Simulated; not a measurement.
This script for the program's Python interface starts 4 runs on HfH2, space group I4/mmm. What input does the engine get in each?

`xc.py`:
```python
import warnings

import dft as az

warnings.simplefilter('ignore', az.DeckWarning)

lattice = az.Lattice.of(
    (-1.739, 1.739, 2.1805),
    (1.739, -1.739, 2.1805),
    (1.739, 1.739, -2.1805),
)
sites = [
    ('Hf', (0.0, 0.0, 0.0)),
    ('H', (0.75, 0.25, 0.5)),
    ('H', (0.25, 0.75, 0.5)),
]
xtal = az.Crystal(lattice=lattice)
for symbol, position in sites:
    xtal = xtal.atom(symbol, position)

job = (
    xtal.calculation()
    .basis(470)
    .scf(tolerance=1e-07)
    .occupations('fermi_dirac', width=0.15)
    .kpoints(9)
    .pseudopotentials('paw')
    .stress()
)

rows = []
for value in ['lda', 'r2scan', 'rpbe', 'pbe']:
    summary = job.functional(value).run().report
    rows.append((value, summary['free_energy_ev'] / len(summary['lattice']['sites']), summary['n_iterations'], sum(summary['stress_gpa'][i][i] for i in range(3)) / 3, summary['n_kpoints']))

print('  functional   F/atom (eV)    iterations       P (GPa)      k-points')
for row in rows:
    print(f'{str(row[0]):>12s}  {row[1]:12.5f}  {row[2]:12d}  {row[3]:12.3f}  {row[4]:12d}')
```

Run 1:
```yaml
crystal:
  lattice:
    - [-1.739, 1.739, 2.1805]
    - [1.739, -1.739, 2.1805]
    - [1.739, 1.739, -2.1805]
  atoms:
    - { symbol: Hf, position: [0.0, 0.0, 0.0] }
    - { symbol: H, position: [0.75, 0.25, 0.5] }
    - { symbol: H, position: [0.25, 0.75, 0.5] }
basis:
  ecutwfc: 470.0
kpoints:
  mp_grid:
    grid: [9, 9, 9]
hamiltonian:
  xc: lda
  pseudopotentials:
    kind: paw
scf:
  convergence:
    dr2_threshold: 1.0e-07
  occupations:
    method: fermi_dirac
    width: 0.15
output:
  stress: true
```

Run 2, against run 1:
```diff
-  xc: lda
+  xc: r2scan
```

Run 3, against run 1:
```diff
-  xc: lda
+  xc: rpbe
```

Run 4, against run 1:
```diff
-  xc: lda
+  xc: pbe
```

Output of `python xc.py`:
```text
  functional   F/atom (eV)    iterations       P (GPa)      k-points
         lda   -5169.95413             7        -8.257            75
      r2scan   -5255.52279             7        -2.768            75
        rpbe   -5255.66632             6         2.298            75
         pbe   -5251.51642             6        -0.386            75
```

Caveats:
- The cutoff lies under the one recommended for these potentials in some of the runs.
- No spin polarisation was allowed.
- Under the recommended cutoff a pressure can be off by several GPa, even in sign.
- For a metal this k-point mesh is coarse: on a finer one energies can move by several to tens of meV an atom and pressures by half a GPa or more, differences at one mesh by less.
- A Fermi-Dirac width this large means warm electrons, whose thermal share enters the free energy.
- The program warned that this SCF threshold is loose for forces or stresses.
- Pressure is positive in compression.
- Spin-orbit coupling, which matters for elements this heavy, is left out.
- The structure is a deposited one; some such entries were measured under pressure or heat, so a shift against it needn't be the functional's error alone.
- Total energies of different functionals can't be compared; pressures, moments and gaps at this one structure can.
- The script silences the warnings on its input, which a real study should read.

(Lines on the test bed's own set-up are left out of the output.)

Time and hardware: 5 timed runs behind this (inputs of 3 atoms) took 2 to 11 s of wall time each (median 2.2 s), on one thread (processor not recorded). The program was a development build.
